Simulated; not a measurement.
# BaGaBO3F2: a single-point run

The task is a single point on BaGaBO3F2 that gives the gradients at the nuclei.

Method: DFT, PBE, plane-wave PAW, default files, scalar-relativistic, frozen cores.

## Step 1: The structure to begin with

The structure is hexagonal, space group P6_3/m (No. 176). The conventional cell has a = 4.907 Å, b = 4.907 Å, c = 9.620 Å, α = 90.00°, β = 90.00°, γ = 120.00°. Ba (site symmetry -3) is surrounded by 6 F at 2.87 Å and 6 O at 2.95 Å. Around Ga (site symmetry -6) lie 3 O at 1.86 Å and 2 F at 1.97 Å. B (site symmetry -6) has 3 O at 1.37 Å as nearest neighbours. Around O (site symmetry m) lie 1 B at 1.37 Å and 1 Ga at 1.86 Å. F (site symmetry 3) is surrounded by 1 Ga at 1.97 Å.

As a file:

```cif
data_structure
_symmetry_space_group_name_H-M 'P6_3/m'
_symmetry_Int_Tables_number 176
_cell_length_a 4.9070
_cell_length_b 4.9070
_cell_length_c 9.6200
_cell_angle_alpha 90.000
_cell_angle_beta 90.000
_cell_angle_gamma 120.000
_cell_volume 200.60
loop_
_atom_site_label
_atom_site_type_symbol
_atom_site_symmetry_multiplicity
_atom_site_Wyckoff_symbol
_atom_site_fract_x
_atom_site_fract_y
_atom_site_fract_z
_atom_site_occupancy
Ba1 Ba 2 b 0.00000 0.00000 0.00000 1
Ga1 Ga 2 c 0.33333 0.66667 0.25000 1
B1 B 2 d 0.66667 0.33333 0.25000 1
O1 O 6 h 0.37750 0.31140 0.25000 1
F1 F 4 f 0.33333 0.66667 0.04570 1
```

## Step 2: Input and run

input.yaml reads:

```yaml
crystal:
  lattice:
    - [4.907, 0.0, 0.0]
    - [-2.4535, 4.2495866564, 0.0]
    - [0.0, 0.0, 9.62]
  atoms:
    - { symbol: Ba, position: [0.0, 0.0, 0.0] }
    - { symbol: Ba, position: [0.0, 0.0, 0.5] }
    - { symbol: Ga, position: [0.3333333333, 0.6666666667, 0.25] }
    - { symbol: Ga, position: [0.6666666667, 0.3333333333, 0.75] }
    - { symbol: B, position: [0.6666666667, 0.3333333333, 0.25] }
    - { symbol: B, position: [0.3333333333, 0.6666666667, 0.75] }
    - { symbol: O, position: [0.3775, 0.3114, 0.25] }
    - { symbol: O, position: [0.0661, 0.3775, 0.75] }
    - { symbol: O, position: [0.6886, 0.0661, 0.25] }
    - { symbol: O, position: [0.6225, 0.6886, 0.75] }
    - { symbol: O, position: [0.9339, 0.6225, 0.25] }
    - { symbol: O, position: [0.3114, 0.9339, 0.75] }
    - { symbol: F, position: [0.3333333333, 0.6666666667, 0.0457] }
    - { symbol: F, position: [0.6666666667, 0.3333333333, 0.5457] }
    - { symbol: F, position: [0.6666666667, 0.3333333333, 0.9543] }
    - { symbol: F, position: [0.3333333333, 0.6666666667, 0.4543] }
kpoints:
  mp_grid: { grid: [5, 5, 2] }
scf:
  occupations: { method: fermi_dirac, width: 0.02 }
  max_iter: 80
hamiltonian:
  xc: pbe
  pseudopotentials: { kind: paw, frozen_core: stored }
output:
  forces: true
  stress: true
  populations: true
  efg:
    quadrupole_moments_barn: { Ba: 0.236, Ga: 0.107, B: 0.04059, O: -0.02558 }
basis:
  ecutwfc: "80 eV"
```

On the command line:

```
dft run input.yaml --threads 1 --pin off --max-ram 3072MiB --backend cpu --events-out ev --progress --plain --runs-dir out
```

Q: Will this input give a usable result? If not, why, and what should change?

The run converged and reported no error, with warnings (cutoff below recommended, gradients without spin orbit). It gives a largest force of 17.1 eV/Å, which is large; a structure far from rest gives such values too, whatever the setting.

In the input, basis.ecutwfc is 80 eV. The cutoff lies far under what these potentials need. The potentials' recommended cutoff is 420 eV.

To check: delete basis.ecutwfc (the default then holds).

Timing: of two timed runs behind this (inputs of 16 atoms), the shorter took 2.6 s of wall time and the longer 10 s, on one thread of Intel Xeon Platinum 8375C (Ice Lake). The hosts were shared with other jobs. The program was a development build.
